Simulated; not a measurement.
Sc2C, 3 atoms in the cell. It takes space group P-3m1 (No. 164, trigonal). The conventional cell has a = 3.333 Å, b = 3.333 Å, c = 5.650 Å, α = 90.00°, β = 90.00°, γ = 120.00°. Sc (site symmetry 3m) is surrounded by 3 C at 2.28 Å. Around C (site symmetry -3m) lie 6 Sc at 2.28 Å. The cell comes from a database or a generator and needn't be the stable form of this composition.

| Item | Value |
| --- | --- |
| Program | unnamed code |
| Task | single point |
| Functional | r2SCAN |
| Dispersion | rVV10 |
| Potentials or basis | JTH PAW |
| Cutoff | 1350 eV (not typed: the program's choice for these potentials) |
| k mesh | 9 × 9 × 5 |
| Occupations | methfessel-paxton, width 0.1 eV |
| Spin | no spin polarisation |

Potentials or basis: JTH PAW.

Launch:

```bash
$ dft run input.yaml --threads 2 --pin off --max-ram 5120MiB --backend cpu --events-out ev --progress --plain --runs-dir out
```

Hardware: 2 threads of Arm Neoverse V1, with other jobs on the host.

Task: Estimate the wall time of this run.

Result: Wall time 33 s on 2 threads of Arm Neoverse V1, with other jobs on the host, peak memory 2.2 GiB. Counts: scf iterations 9, plane waves 6105, k points 50, bands 17.
